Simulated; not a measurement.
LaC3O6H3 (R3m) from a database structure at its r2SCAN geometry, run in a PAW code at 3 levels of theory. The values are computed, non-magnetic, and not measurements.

The PBE+SOC input:
```yaml
crystal:
  lattice:
    - [5.3638235633, 3.0968049782, 1.3904290092]
    - [-5.3638235633, 3.0968049782, 1.3904290092]
    - [0.0, -6.1936099563, 1.3904290093]
  atoms:
    - { symbol: La, position: [0.0033870298, 0.0033870298, 0.0033870298] }
    - { symbol: H, position: [0.8698329483, 0.3850818141, 0.3850818141] }
    - { symbol: H, position: [0.3850818141, 0.8698329483, 0.3850818141] }
    - { symbol: H, position: [0.3850818141, 0.3850818141, 0.8698329483] }
    - { symbol: C, position: [0.1574004941, 0.6159212914, 0.6159212914] }
    - { symbol: C, position: [0.6159212914, 0.1574004941, 0.6159212914] }
    - { symbol: C, position: [0.6159212914, 0.6159212914, 0.1574004941] }
    - { symbol: O, position: [0.2873307306, 0.8823968021, 0.8823968021] }
    - { symbol: O, position: [0.8823968021, 0.2873307306, 0.8823968021] }
    - { symbol: O, position: [0.8823968021, 0.8823968021, 0.2873307306] }
    - { symbol: O, position: [0.3356748324, 0.5917875746, 0.5917875746] }
    - { symbol: O, position: [0.5917875746, 0.3356748324, 0.5917875746] }
    - { symbol: O, position: [0.5917875746, 0.5917875746, 0.3356748324] }
kpoints:
  mp_grid: { grid: [6, 6, 6] }
  band_path:
    path:
      - [0.0, 0.0, 0.0]
      - [0.5, 0.0, 0.0]
      - [0.5, -0.5, 0.5]
      - [0.2002650729, -0.7997349271, 0.2002650729]
      - [0.5, -0.5, 0.0]
      - [0.130208, 0.1875, 0.1875]
    npoints: 1
hamiltonian:
  xc: pbe
scf:
  occupations: { method: fixed }
  n_extra_bands: 14
magnetization:
  noncollinear: true
  spin_orbit: true
output:
  forces: true
  stress: true
  eigenvalues: true
  write_density: true
  write_potential: true
  elf: true
  volumetric_format: npy
```

Main results, then, where recorded, the levels near the gap in eV from the Fermi energy (columns number the bands from 0), one row a point of the path (Γ, L, T, P₀, F, (0.130, 0.188, 0.188)):
```
Crystal: 13 atoms, lattice volume = 138.576 Å³
Symmetry: 6 space group operations + 6 with time reversal
Magnetic group: BNS 160.66 (UNI 1296)
```
```
Basis set: ecut = 420 eV, 2693 PW (Γ)
Bands: 76, of which v1, the nominal top of the filled ones, is band 62 counted from 1 (61 counted from 0)
k-points: 32 of 216 (time reversal used)
Free energy (F): -10464.628201 eV
Fermi energy:    3.795077 eV
--- Forces (eV/Å), atoms counted from 1 ---
  atom   1  La      0.00000      0.00000    -0.01088
  atom   2  H     -0.05373    -0.03102    -0.20847
  atom   3  H       0.05373    -0.03102    -0.20847
  atom   4  H       0.00000      0.06204    -0.20847
  atom   5  C     -0.07148    -0.04127    -0.21374
  atom   6  C       0.07148    -0.04127    -0.21374
  atom   7  C       0.00000      0.08254    -0.21374
  atom   8  O     -0.31485    -0.18178      0.38639
  atom   9  O       0.31485    -0.18178      0.38639
  atom  10  O       0.00000      0.36356      0.38639
  atom  11  O       0.41253      0.23817      0.03942
  atom  12  O     -0.41253      0.23817      0.03942
  atom  13  O       0.00000    -0.47635      0.03942
--- Stress (GPa, compression-positive) ---
        3.621684       0.000000       0.000000
        0.000000       3.621684       0.000000
        0.000000       0.000000       3.650321
  P = ⅓ Tr σ = 3.6312 GPa (36.312 kbar)
```
```tsv
band_56	band_57	band_58	band_59	band_60	band_61	band_62	band_63	band_64	band_65	band_66	band_67
-0.804	-0.804	-0.778	-0.778	-0.682	-0.682	4.354	4.354	4.482	4.482	4.512	4.512
-0.110	-0.110	-0.045	-0.045	-0.016	-0.016	4.258	4.258	4.384	4.384	4.420	4.420
-0.277	-0.277	-0.051	-0.051	-0.049	-0.049	4.180	4.180	4.212	4.212	4.415	4.415
-0.206	-0.206	-0.113	-0.113	-0.093	-0.093	4.307	4.343	4.343	4.407	4.415	4.415
-0.888	-0.888	-0.854	-0.854	-0.569	-0.569	4.350	4.350	4.389	4.389	4.488	4.488
-0.086	-0.085	-0.034	-0.033	-0.003	-0.001	4.320	4.353	4.366	4.386	4.395	4.413
```

With PBE+SOC the valence top lies at P₂–Γ (0.17 of the way from P₂) and the conduction bottom at T, 4.18 eV higher; the smallest vertical gap, at T, is 4.23 eV.

**Question.** Another run on the same cell gave
```
Basis set: ecut = 500 eV, 3497 PW (Γ)
Bands: 38, of which v1, the nominal top of the filled ones, is band 31 counted from 1 (30 counted from 0)
k-points: 32 of 216 (time reversal used)
Free energy (F): -10483.698155 eV
Fermi energy:    3.380106 eV
--- Forces (eV/Å), atoms counted from 1 ---
  atom   1  La      0.00000      0.00000      0.00139
  atom   2  H     -0.00053    -0.00031    -0.00050
  atom   3  H       0.00053    -0.00031    -0.00050
  atom   4  H       0.00000      0.00062    -0.00050
  atom   5  C       0.00043      0.00025      0.00068
  atom   6  C     -0.00043      0.00025      0.00068
  atom   7  C       0.00000    -0.00050      0.00068
  atom   8  O     -0.00034    -0.00019    -0.00023
  atom   9  O       0.00034    -0.00019    -0.00023
  atom  10  O       0.00000      0.00039    -0.00023
  atom  11  O       0.00015      0.00009    -0.00038
  atom  12  O     -0.00015      0.00009    -0.00038
  atom  13  O       0.00000    -0.00017    -0.00038
--- Stress (GPa, compression-positive) ---
        0.010771       0.000000       0.000000
        0.000000       0.010771       0.000000
        0.000000       0.000000       0.004824
  P = ⅓ Tr σ = 0.0088 GPa (0.088 kbar)
```
```tsv
band_28	band_29	band_30	band_31	band_32	band_33
-0.817	-0.817	-0.640	5.116	5.229	5.313
-0.094	-0.021	-0.007	4.925	5.142	5.184
-0.258	-0.036	-0.036	4.752	4.752	5.196
-0.195	-0.085	-0.085	5.061	5.061	5.150
-0.868	-0.855	-0.574	5.004	5.163	5.214
-0.070	-0.001	0.000	5.071	5.084	5.141
```
Which level of theory and mesh gave it?

**Answer.** It is r2SCAN, on 6×6×6; the blocks that differ from the first input, but for the band path:
```yaml
hamiltonian:
  xc: r2scan
scf:
  occupations: { method: fixed }
  n_extra_bands: 7
```
(magnetization left out)
The r2SCAN gap is indirect, 4.75 eV (k = (0.130, 0.188, 0.188) to T), below the direct gap of 4.79 eV at T. The mean stress is close to zero (0.01 GPa).

PBE0. Against the first input these blocks differ (the band path and keys that only write files left aside):
```yaml
kpoints:
  mp_grid: { grid: [4, 4, 4] }
hamiltonian:
  xc: pbe0
scf:
  occupations: { method: fixed }
  n_extra_bands: 7
```
(magnetization left out)

```
Basis set: ecut = 420 eV, 2693 PW (Γ)
Bands: 38, of which v1, the nominal top of the filled ones, is band 31 counted from 1 (30 counted from 0)
k-points: 13 of 64 (time reversal used)
Exchange kernel: α = 0.2500, full range, Wigner–Seitz truncation, v(0) = 14620.6972 eV·Å³, q-mesh 4×4×4
hybrid outer 1: dexx = +5.644e-2 eV, tail = 1.29e-4 eV
hybrid outer 2: dexx = +4.843e-6 eV, tail = 4.24e-8 eV, Δε = 2.83e-3 eV, ΔF = 1.43e-2 eV/Å
hybrid outer 3: dexx = +2.117e-9 eV, tail = 8.14e-10 eV, Δε = 1.87e-5 eV, ΔF = 8.73e-5 eV/Å
Free energy (F): -10462.376533 eV
Fermi energy:    2.172971 eV
--- Forces (eV/Å), atoms counted from 1 ---
  atom   1  La      0.00000      0.00000    -0.00535
  atom   2  H       0.00776      0.00448      0.07094
  atom   3  H     -0.00776      0.00448      0.07094
  atom   4  H       0.00000    -0.00897      0.07094
  atom   5  C       0.06834      0.03946      0.37899
  atom   6  C     -0.06834      0.03946      0.37899
  atom   7  C       0.00000    -0.07891      0.37899
  atom   8  O       0.24841      0.14342    -0.35856
  atom   9  O     -0.24841      0.14342    -0.35856
  atom  10  O       0.00000    -0.28684    -0.35856
  atom  11  O     -0.34770    -0.20075    -0.08954
  atom  12  O       0.34770    -0.20075    -0.08954
  atom  13  O       0.00000      0.40149    -0.08954
--- Stress (GPa, compression-positive) ---
       -0.733992       0.000000       0.000000
        0.000000      -0.733992       0.000000
        0.000000       0.000000      -1.321465
  P = ⅓ Tr σ = -0.9298 GPa (-9.298 kbar)
```
```tsv
band_28	band_29	band_30	band_31	band_32	band_33
-0.876	-0.876	-0.485	8.001	8.067	8.067
-0.102	-0.022	0.000	7.343	7.711	7.713
-0.289	-0.042	-0.042	6.898	6.898	8.515
-0.207	-0.076	-0.076	7.530	7.530	7.741
-0.852	-0.801	-0.587	7.351	7.860	8.111
-0.076	0.004	0.004	7.492	7.565	7.733
```

PBE0 gives an indirect gap of 6.89 eV, from k = (0.130, 0.188, 0.188) to T; the least direct gap is 6.94 eV at T. The mean pressure at these positions is -0.9 GPa, compression counted positive. (The program warns that its thresholds are loose for a hybrid's stress.)

The hybrids run on coarser meshes, which limits their stresses and small splittings of levels.

Totals of different functionals, or with and without spin-orbit coupling, can't be compared.

Only the levels marked +SOC include spin-orbit coupling.

The meshes of the hybrids are coarse, so their gaps aren't converged to the digits shown.

Timing: 6 timed runs behind this (inputs of 13 atoms) took 3.9 to 41 s of wall time each (median 11 s), on one NVIDIA H100 GPU, with 2 threads of AMD EPYC 7R13 (Zen 3). Among them: r2SCAN single point, 3.9 s; PBE band structure, 4 s; r2SCAN relaxation, 15 s; PBE relaxation, 20 s; PBE0 single point, 41 s. The times give a sense of scale, and aren't a controlled comparison. The hosts were shared with other jobs. The program was a development build.
